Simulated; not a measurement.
Crystal: Ga2O3.

```xyz
10
Lattice="2.4912 1.4383 4.4777 -2.4912 1.4383 4.4777 0.0000 -2.8766 4.4777" Properties=species:S:1:pos:R:3 pbc="T T T"
Ga   -0.1133   -0.2406    5.0799
Ga   -0.1917    0.0868    2.0298
Ga   -0.0264    0.1613    8.6532
Ga   -0.1216   -0.0812   11.3591
O    -0.9106    1.4238    7.9220
O    -0.6266   -1.3817    7.7772
O     1.9229    0.0227    7.7991
O     1.2094   -1.4858    5.6112
O     0.8079    1.6047    5.3905
O    -1.9499   -0.1102    5.5432
```

- Program: an electronic-structure code
- Task: relaxation of cell and atoms
- Functional: BLYP
- Dispersion: D3(BJ)
- Potentials or basis: built-in PAW
- Cutoff: 420 eV (not typed: the program's choice for these potentials)
- k mesh: 7 × 7 × 7
- Occupations: fermi-dirac, width 0.05 eV
- Spin: no spin polarisation

At the start: volume 9.63 Å³/atom.

Q: How do energy, volume and symmetry change on relaxing?

A: It ends after 8 steps and the volume is 9.97 Å³/atom (+3.6 %); space group R-3c (No. 167, to 0.05 Å).

The path:
| step | energy change (eV) | largest force (eV/Å) | volume (Å³) |
| --- | --- | --- | --- |
| 1 | 0.0000 | 6.8676 | 96.27 |
| 2 | -2.5354 | 3.8071 | 100.43 |
| 3 | -3.6414 | 0.9773 | 98.15 |
| 4 | -3.7476 | 0.0643 | 99.60 |
| 5 | -3.7496 | 0.0068 | 99.51 |
| 6 | -3.7740 | 0.0053 | 99.51 |
| 7 | -3.7731 | 0.0011 | 99.70 |
| 8 | -3.7744 | 0.0012 | 99.70 |

Final structure:
```
CELL_PARAMETERS angstrom
2.52282 1.45639 4.52123
-2.52317 1.45636 4.52143
-0.00020 -2.91347 4.52156
ATOMIC_POSITIONS crystal
Ga 0.35646 0.35646 0.35650
Ga 0.14353 0.14351 0.14350
Ga 0.64354 0.64352 0.64350
Ga 0.85647 0.85648 0.85650
O 0.55376 0.94623 0.25000
O 0.25000 0.55380 0.94619
O 0.94623 0.25000 0.55379
O 0.44624 0.05378 0.75000
O 0.74999 0.44622 0.05380
O 0.05377 0.75000 0.44621
```

Caveat: the plane-wave basis is chosen anew once the cell has moved, so the energies of steps on either side of that aren't comparable; the pressure holds a Pulay correction of +1.0 GPa for the finite cutoff; the PAW data sets come from PBE, with cores solved anew for the run's functional, which leaves a small shift of forces and pressure.

Run time: the BLYP+D3(BJ) cell relaxation behind this (10 atoms in its input) took 3.8 min of wall time on 4 threads of Arm Neoverse V2, with a peak memory of 0.94 GiB. Launch command: `dft run input.yaml --threads 4 --pin off --max-ram 11264MiB --backend cpu --events-out ev --progress --plain --runs-dir out`. The host was shared, so the time is rough. The program was a development build.
